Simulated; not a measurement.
BaPtSi3

Level of theory: DFT, PBE, scalar-relativistic, no spin polarisation; plane waves to 420 eV with PAW datasets, 10×10×10 k-mesh, Gaussian smearing of 0.05 eV; PAW files: the program's generated set soft_2.

```
CELL_PARAMETERS angstrom
-2.22020 2.22020 5.04321
2.22020 -2.22020 5.04321
2.22020 2.22020 -5.04321
ATOMIC_POSITIONS crystal
Ba 0.60117 0.60117 0.00000
Pt 0.24933 0.24933 0.00000
Si 0.99404 0.99404 0.00000
Si 0.35713 0.85713 0.50000
Si 0.85713 0.35713 0.50000
```

The chain of runs began from a structure of the Materials Project database, expanded in volume; all values here are this work's own. Such entries can be computed or ordered models and not known phases.

The run above is the reference. The same cell was run again with other input settings; several of them aren't fit for production, so the rows show the settings' effect and aren't properties of the material.

| keys changed | outcome | ΔE (meV/atom) | P (GPa) | gap on the mesh (eV) | cell moment (μB) | largest force component (eV/Å) | SCF iterations | rough core-seconds | new warnings |
| --- | --- | --- | --- | --- | --- | --- | --- | --- | --- |
| none (reference) | converged | 0.0 | 0.0 | metal | – | 0.007 | – | – | – |
| scf.mixing.preconditioner: "resta"; scf.occupations.method: "gaussian" → "methfessel_paxton"; scf.occupations.width: 0.05 → 0.005 | converged | 0.1 | 0.0 | metal | – | 0.005 | 9 | 30 | – |
| scf.eigensolver.kind: "davidson"; basis.precision: "f64"; hamiltonian.xc: "pbe" → "revpbe"; basis.ecutwfc: 420 → "700 eV" | converged | – | 1.4 | metal | – | 0.034 | 7 | 100 | – |
| scf.mixing.preconditioner: "none"; hamiltonian.xc: "pbe" → "pbesol"; kpoints.mp_grid.grid: [10, 10, 10] → [7, 7, 7] | converged | – | -3.5 | metal | – | 0.156 | 8 | 13 | – |
| scf.initial_density.chi_scale: 0.0; basis.ecutwfc: 420 → "400 eV" | converged | 0.3 | 0.0 | metal | – | 0.007 | 8 | 40 | cutoff below recommended |
| scf.initial_density.chi_scale: 0.1 | converged | 0.0 | 0.0 | metal | – | 0.007 | 9 | 40 | – |
| scf.convergence.dr2_threshold: 1e-05 | converged | 0.0 | 0.0 | metal | – | 0.007 | 6 | 26 | force scf threshold loose; stress scf threshold loose |

ΔE is the energy with the smearing extrapolated to zero. It is left out where the change alters the Hamiltonian or the spin treatment. The varied runs start from atomic densities (corrected by the program's trained start where that serves), with the default search for lower states unless a row changes it.

Question: What happens with these changes: scf.initial_density.chi_scale: 0.1; hamiltonian.xc: "pbe" → "lda"?

Answer: outcome converged, P (GPa) -5.4, gap on the mesh (eV) metal, largest force component (eV/Å) 0.171, SCF iterations 9, rough core-seconds 50.

Changing scf.initial_density.chi_scale only steers the path to self-consistency, so the energy stays within 0.5 meV/atom.

2 further runs (cut off, refused for memory, with changed atoms or starts, or in doubt) are left out.

Of the reference: For elements this heavy, spin–orbit coupling would shift levels and gaps; it isn't included here.

Hardware used for the timed runs behind this: 4 threads of Arm Neoverse V1. The hosts were shared, and the program was a development build.
